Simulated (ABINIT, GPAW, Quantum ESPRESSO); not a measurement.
# The net moment per atom of BaFeO3

```cif
data_structure
_symmetry_space_group_name_H-M 'P 1'
_symmetry_Int_Tables_number 1
_cell_length_a 4.0200
_cell_length_b 4.0200
_cell_length_c 4.0200
_cell_angle_alpha 90.000
_cell_angle_beta 90.000
_cell_angle_gamma 90.000
_cell_volume 64.96
loop_
_atom_site_label
_atom_site_type_symbol
_atom_site_fract_x
_atom_site_fract_y
_atom_site_fract_z
_atom_site_occupancy
Ba1 Ba 0.00000 0.00000 0.00000 1
Fe1 Fe 0.50000 0.50000 0.50000 1
O1 O 0.50000 0.00000 0.50000 1
O2 O 0.00000 0.50000 0.50000 1
O3 O 0.50000 0.50000 0.00000 1
```

| rung | level | program and potentials | cutoff (eV) | k mesh | smearing | task | core time | chip | net moment per atom (μB) | notes |
| --- | --- | --- | --- | --- | --- | --- | --- | --- | --- | --- |
| GGA | PBEsol | GPAW, PAW data sets generated for this functional | 800 | 7 × 7 × 7 | fermi-dirac 0.05 | single point | – | AMD EPYC 9R45 Zen 5 | 0.77 | 7.2 valence electrons an atom on average |
| GGA + U (4 eV) | PBEsol+U (Fe d U = 4 eV) | GPAW, PAW data sets generated for this functional | 800 | 6 × 6 × 6 | fermi-dirac 0.05 | band structure | – | Intel Xeon 6975P-C Granite Rapids | 0.85 | 7.2 valence electrons an atom on average |
| GGA + U (8 eV) | PBEsol+U (Fe d U = 8 eV) | GPAW, PAW data sets generated for this functional | 800 | 6 × 6 × 6 | fermi-dirac 0.05 | band structure | – | Intel Xeon 6975P-C Granite Rapids | 0.83 | 7.2 valence electrons an atom on average |
| GGA + U (6 eV) | PBEsol+U (Fe d U = 6 eV) | GPAW, PAW data sets generated for this functional | 800 | 6 × 6 × 6 | fermi-dirac 0.05 | band structure | – | Intel Xeon 6975P-C Granite Rapids | 0.86 | 7.2 valence electrons an atom on average |
| GGA + U (1 eV) | PBEsol+U (Fe d U = 1 eV) | GPAW, PAW data sets generated for this functional | 800 | 6 × 6 × 6 | fermi-dirac 0.05 | band structure | – | Intel Xeon 6975P-C Granite Rapids | 0.81 | 7.2 valence electrons an atom on average |
| GGA | PBEsol | Quantum ESPRESSO, GBRV 1.5 PBEsol | 762 | 7 × 7 × 7 | fermi-dirac 0.05 | band structure | 6 min | Arm Neoverse V1 | 0.77 | 8.8 valence electrons an atom on average |
| GGA | PBEsol | ABINIT, PseudoDojo NC SR PBEsol v0.4 stringent | 1497 | 8 × 8 × 8, shifted | fermi-dirac 0.05 | optical spectrum | – | Intel Xeon Platinum 8488C Sapphire Rapids | 0.75 | 8.8 valence electrons an atom on average |

Times are single runs on shared hosts, so they are rough; meshes, cutoffs and the tasks' sizes weigh on the time. All rows: collinear spin, ferromagnetic start. Smearing widths are in eV. The cell comes from a database and isn't always the measured one. For a metal such meshes aren't converged. Meshes differ between rows, which moves values too. Meshes are those of the run's cell of 5 atoms unless a note names another. A magnetic state is the one that its parallel start led to; the crystal's real order can differ. Runs on faulty files, with rough fits or with known faults for this quantity aren't shown. PBE isn't shown for this crystal. No row holds spin-orbit coupling.

By rung: GGA 0.75 to 0.77; GGA + U (4 eV) 0.85; GGA + U (8 eV) 0.83; GGA + U (6 eV) 0.86; GGA + U (1 eV) 0.81 (μB).

The version of Quantum ESPRESSO was 7.5.
